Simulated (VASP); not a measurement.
# ZnO (zincite) (P6_3mc) in VASP: a series of runs

The runs below take ZnO (zincite) through relaxation of cell and atoms, relaxation of the atoms, single point, with revTPSS, r2SCAN+D3(BJ), r2SCAN, PBE.

Everything below comes from runs of VASP 6.6.1. Logs are shortened: lines on timing, memory, paths and dates and some standing lists are left out, and cuts for length are marked.

**What was measured.**

“Electronic structure of alkaline earth and post-transition metal oxides”, 2009, arxiv:0908.1581 quotes, for a bulk crystal of ZnO: band gap 3.37 eV.

The results are compared with them further down.

### 1 The crystal as given

It takes space group P6_3mc (No. 186, hexagonal). Conventional cell: a = 3.249 Å, b = 3.249 Å, c = 5.206 Å, α = 90.00°, β = 90.00°, γ = 120.00°. Around Zn (site symmetry 3m) lie 4 O at 1.97 to 1.98 Å. Around O (site symmetry 3m) lie 4 Zn at 1.97 to 1.98 Å.

### 2 Relaxation of cell and atoms, revTPSS

File INCAR:

```
SYSTEM = ZnO
PREC = Accurate
ENCUT = 600
EDIFF = 1E-7
ISMEAR = 0
SIGMA = 0.05
LREAL = .False.
LASPH = .True.
NELM = 60
ALGO = Normal
ISIF = 3
LWAVE = .False.
LCHARG = .False.
METAGGA = RTPSS
LMIXTAU = .True.
IBRION = 2
NSW = 40
EDIFFG = -0.01
```

File KPOINTS:

```
Automatic mesh
0
Gamma
  9 9 5
  0 0 0
```

File POSCAR:

```
ZnO
1.0
    3.2493080000      0.0000000000      0.0000000000
   -1.6246540000      2.8139832727      0.0000000000
    0.0000000000      0.0000000000      5.2057090000
Zn O
2 2
Direct
    0.6666666667      0.3333333333      0.0000000000
    0.3333333333      0.6666666667      0.5000000000
    0.3333333333      0.6666666667      0.8790100000
    0.6666666667      0.3333333333      0.3790100000
```

Potentials or basis: VASP PAW PBE potentials, release 64 (Zn, O).

Run with:

```sh
$ cat potpaw_PBE.64/Zn/POTCAR potpaw_PBE.64/O/POTCAR > POTCAR
$ mpirun -np 1 vasp_std > vasp.out
```

OUTCAR:

```text
SYSTEM = ZnO
   PREC = Accurate
   ENCUT = 600
   EDIFF = 1E-7
   ISMEAR = 0
   LREAL = .False.
   LASPH = .True.
   NELM = 60
   ISIF = 3
   METAGGA = RTPSS
   IBRION = 2
   NSW = 40
   EDIFFG = -0.01

 ion  position               nearest neighbor table
   1  0.667  0.333  0.000-   4 1.97   3 1.98   3 1.98   3 1.98
   2  0.333  0.667  0.500-   3 1.97   4 1.98   4 1.98   4 1.98
   3  0.333  0.667  0.879-   2 1.97   1 1.98   1 1.98   1 1.98
   4  0.667  0.333  0.379-   1 1.97   2 1.98   2 1.98   2 1.98

  LATTYP: Found a hexagonal cell.
 ALAT       =     3.2493080000
 C/A-ratio  =     1.6020977390

  Lattice vectors:

 A1 = (   3.2493080000,   0.0000000000,   0.0000000000)
 A2 = (  -1.6246540000,   2.8139832727,   0.0000000000)
 A3 = (   0.0000000000,   0.0000000000,   5.2057090000)

Analysis of symmetry for initial positions (statically):
=====================================================================
 Subroutine PRICEL returns:
 Original cell was already a primitive cell.

 Routine SETGRP: Setting up the symmetry group for a
 hexagonal supercell.

 Subroutine GETGRP returns: Found 12 space group operations
 (whereof  6 operations were pure point group operations)
 out of a pool of 24 trial point group operations.

The static configuration has the point symmetry C_3v.
 The point group associated with its full space group is C_6v.

Analysis of symmetry for dynamics (positions and initial velocities):
=====================================================================
 Subroutine PRICEL returns:
 Original cell was already a primitive cell.

 Routine SETGRP: Setting up the symmetry group for a
 hexagonal supercell.

 Subroutine GETGRP returns: Found 12 space group operations
 (whereof  6 operations were pure point group operations)
 out of a pool of 24 trial point group operations.

The dynamic configuration has the point symmetry C_3v.
 The point group associated with its full space group is C_6v.

 Subroutine INISYM returns: Found 12 space group operations
 (whereof  6 operations are pure point group operations),
 and found     1 'primitive' translations

----------------------------------------------------------------------------------------

                                     Primitive cell

  volume of cell :      47.5984

  direct lattice vectors                    reciprocal lattice vectors
     3.249308000  0.000000000  0.000000000     0.307757836  0.177684070  0.000000000
    -1.624654000  2.813983273  0.000000000     0.000000000  0.355368139  0.000000000
     0.000000000  0.000000000  5.205709000     0.000000000  0.000000000  0.192096792

  length of vectors
     3.249308000  3.249308000  5.205709000     0.355368139  0.355368139  0.192096792

  position of ions in fractional coordinates (direct lattice)
     0.666666667  0.333333333  0.000000000
     0.333333333  0.666666667  0.500000000
     0.333333333  0.666666667  0.879010000
     0.666666667  0.333333333  0.379010000

  ion indices of the primitive-cell ions
   primitive index   ion index
                 1           1
                 2           2
                 3           3
                 4           4

----------------------------------------------------------------------------------------

 KPOINTS: Automatic mesh

Automatic generation of k-mesh.
 Grid dimensions read from file:
 generate k-points for:    9    9    5

 Generating k-lattice:

  Cartesian coordinates                     Fractional coordinates (reciprocal lattice)
     0.034195315  0.019742674  0.000000000     0.111111111  0.000000000  0.000000000
     0.000000000  0.039485349  0.000000000     0.000000000  0.111111111  0.000000000
     0.000000000  0.000000000  0.038419358     0.000000000  0.000000000  0.200000000

  Length of vectors
     0.039485349  0.039485349  0.038419358

  Shift w.r.t. Gamma in fractional coordinates (k-lattice)
     0.000000000  0.000000000  0.000000000

 Subroutine IBZKPT returns following result:
 ===========================================

 Found     36 irreducible k-points:

 Following reciprocal coordinates:
            Coordinates               Weight
  0.000000  0.000000  0.000000      1.000000
  0.111111  0.000000  0.000000      6.000000
  0.222222  0.000000  0.000000      6.000000
  0.333333  0.000000  0.000000      6.000000
  0.444444  0.000000  0.000000      6.000000
  0.111111  0.111111  0.000000      6.000000
[... 16 lines left out ...]
  0.333333  0.222222  0.200000     24.000000
  0.333333  0.333333  0.200000      4.000000
 [... further k-points ...]
   k-points           NKPTS =     36   k-points in BZ     NKDIM =     36   number of bands    NBANDS=     22
   number of dos      NEDOS =    301   number of ions     NIONS =      4
   total plane-waves  NPLWV =  32928
   dimension x,y,z NGX =    28 NGY =   28 NGZ =   42
   dimension x,y,z NGXF=    56 NGYF=   56 NGZF=   84
   ions per type =               2   2
   NGX,Y,Z   is equivalent  to a cutoff of  14.33, 14.33, 13.41 a.u.
   NGXF,Y,Z  is equivalent  to a cutoff of  28.65, 28.65, 26.83 a.u.
 SYSTEM =  ZnO
   PREC   = accura    normal or accurate (medium, high low for compatibility)
   ISTART =      0    job   : 0-new  1-cont  2-samecut
   ICHARG =      2    charge: 1-file 2-atom 10-const
   ISPIN  =      1    spin polarized calculation?
   LNONCOLLINEAR =      F non collinear calculations
   LSORBIT =      F    spin-orbit coupling
   LASPH  =      T    aspherical Exc in radial PAW
   ENCUT  =  600.0 eV  44.10 Ry    6.64 a.u.   6.49  6.49 10.40*2*pi/ulx,y,z
   NELM   =     60;   NELMIN=  2; NELMDL= -5     # of ELM steps
   EDIFF  = 0.1E-06   stopping-criterion for ELM
   LREAL  =      F    real-space projection
   EDIFFG = -.1E-01   stopping-criterion for IOM
   NSW    =     40    number of steps for IOM
   IBRION =      2    ionic relax: 0-MD 1-quasi-New 2-CG
   NFREE  =      1    steps in history (QN), initial steepest desc. (CG)
   ISIF   =      3    stress and relaxation
   ISYM   =      2    0-nonsym 1-usesym 2-fastsym
   POTIM  = 0.5000    time-step for ionic-motion
   TEBEG  =    0.0;   TEEND  =   0.0 temperature during run
   PSTRESS=    0.0 pullay stress
   NELECT =      36.0000    total number of electrons
   NUPDOWN=      -1.0000    fix difference up-down
   EMIN   =  10.00;   EMAX   =-10.00  energy-range for DOS
   EFERMI =   0.00;   METHOD = LEGACY
   ISMEAR =     0;   SIGMA  =   0.05  broadening in eV -4-tet -1-fermi 0-gaus
   EFERMI_NEDOS =   21; number of points for ismear=-14 and -15
   IALGO  =     38    algorithm
   IMIX   =      4    mixing-type and parameters
     AMIX     =   0.40;   BMIX     =  1.00
     AMIX_MAG =   1.60;   BMIX_MAG =  1.00
  volume/ion in A,a.u.               =      11.90        80.30
  Fermi-wavevector in a.u.,A,eV,Ry     =   1.491574  2.818667 30.270160  2.224794
  Thomas-Fermi vector in A             =   2.604212
   LORBIT       =      0    0 simple, 1 ext, 2 COOP (PROOUT), +10 PAW based schemes
   METAGGA = RTPSS    functional components
   LHFCALC =     F    Hartree Fock is set to
   AEXX    =    0.0000 exact exchange contribution
   IVDW    =     0    specifies the selected vdW correction
   LEPSILON=     F    determine dielectric tensor
   LRPA    =     F    only Hartree local field effects (RPA)
 conjugate gradient relaxation of ions
 non-spin polarized calculation
 Gauss-broadening in eV      SIGMA  =   0.05
  energy-cutoff  :      600.00
  volume of cell :       47.60
 maximum number of plane-waves:      1605
 NGX is ok and might be reduce to    28
   NGX = 13   NGY = 13   NGZ = 21

--------------------------------------- Ionic step        1  -------------------------------------------

 number of electron      36.0000008 magnetization

 Free energy of the ion-electron system (eV)
  ---------------------------------------------------
  ext. energy  EPLUGINS =         0.00000000
  ---------------------------------------------------
  free energy    TOTEN  =       -10.78496231 eV

  energy without entropy =      -10.78496231  energy(sigma->0) =      -10.78496231

------------------------ aborting loop because EDIFF is reached ----------------------------------------

  FORCE on cell =-STRESS in cart. coord.  units (eV):
  Direction    XX          YY          ZZ          XY          YZ          ZX
  --------------------------------------------------------------------------------------
  -------------------------------------------------------------------------------------
  Total        0.4128625      0.4128625      0.7963747      0.0000000      0.0000000     -0.0000000
  in kB       13.8970857     13.8970857     26.8062305      0.0000000      0.0000000     -0.0000000
  external PRESSURE =      18.2001340 kB  Pullay stress =       0.0000000 kB
[... 137 lines left out ...]
  energy  without entropy=      -10.7891531844  energy(sigma->0) =      -10.78915318

--------------------------------------- Ionic step        5  -------------------------------------------

 number of electron      36.0000012 magnetization

 Free energy of the ion-electron system (eV)
  ---------------------------------------------------
  ext. energy  EPLUGINS =         0.00000000
  ---------------------------------------------------
  free energy    TOTEN  =       -10.78917203 eV

  energy without entropy =      -10.78917203  energy(sigma->0) =      -10.78917203

 E-fermi :   1.1678     XC(G=0): -11.6010

 val. band max:        0.9005809325   @ k =   0.0000   0.0000   0.0000
 cond. band min:       1.5751992619   @ k =   0.0000   0.0000   0.0000
 fundamental gap:      0.6746183295
 Fermi energy:         1.1677619261

 k-point     1 :       0.0000    0.0000    0.0000
  band No.  band energies     occupation
      1     -17.7001      2.00000
      2     -17.0171      2.00000
      3      -4.8208      2.00000
      4      -4.8208      2.00000
      5      -4.7640      2.00000
      6      -4.7018      2.00000
[... 574 lines left out ...]
      6      -4.2505      2.00000
[... 14 lines left out ...]
     21       8.7511      0.00000
     22       8.9499      0.00000

 [... further k-points ...]

------------------------ aborting loop because EDIFF is reached ----------------------------------------

  FORCE on cell =-STRESS in cart. coord.  units (eV):
  Direction    XX          YY          ZZ          XY          YZ          ZX
  --------------------------------------------------------------------------------------
  -------------------------------------------------------------------------------------
  Total        0.0043603      0.0043603     -0.0246851      0.0000000     -0.0000000      0.0000000
  in kB        0.1449176      0.1449176     -0.8204324      0.0000000     -0.0000000      0.0000000
  external PRESSURE =      -0.1768657 kB  Pullay stress =       0.0000000 kB
[... 19 lines left out ...]
  FREE ENERGIE OF THE ION-ELECTRON SYSTEM (eV)
  ---------------------------------------------------
  free  energy   TOTEN  =       -10.7891720315 eV

  energy  without entropy=      -10.7891720315  energy(sigma->0) =      -10.78917203

 reached required accuracy - stopping structural energy minimisation
```

Wall time 21 min (1 thread of Intel Xeon Platinum 8375C at 2.90GHz (Ice Lake), shared host); peak memory 0.22 GiB.

Results:

```
Free energy                            : -10.7892 eV
Relaxed volume                         : 12.05 Å³/atom
Relaxed cell                           : a = 3.259 Å, b = 3.259 Å, c = 5.239 Å, α = 90.00°, β = 90.00°, γ = 120.00°
Space group after relaxing (to 0.05 Å) : P6_3mc (No. 186)
Energy gained by relaxing              : 1.1 meV/atom
Ionic steps                            : 5
Pressure after relaxing                : 0.0 GPa
Band gap on the k mesh                 : 0.67 eV, direct
```

Forces on the atoms (eV/Å):
```
Zn   0.000  0.000 -0.002
Zn   0.000  0.000 -0.002
O    0.000  0.000  0.002
O    0.000  0.000  0.002
```

Step by step:
```tsv
step	energy change (eV)	largest force (eV/Å)	pressure (GPa)	volume (Å³)
1	0.0000	0.0790	1.82	47.60
2	-0.0031	0.0181	-0.95	48.54
3	-0.0042	0.0123	-0.03	48.21
4	-0.0042	0.0110	-0.06	48.22
5	-0.0042	0.0022	-0.02	48.21
```

Final structure:
```
CELL_PARAMETERS angstrom
3.25948 0.00000 0.00000
-1.62974 2.82279 0.00000
0.00000 0.00000 5.23932
ATOMIC_POSITIONS crystal
Zn 0.66667 0.33333 0.99941
Zn 0.33333 0.66667 0.49941
O 0.33333 0.66667 0.87960
O 0.66667 0.33333 0.37960
```

Caveat: the PAW data sets were made with another functional, which shifts forces and pressure a little. Zero-point motion and thermal expansion aren't in these numbers.

[end of part 1 of 3]
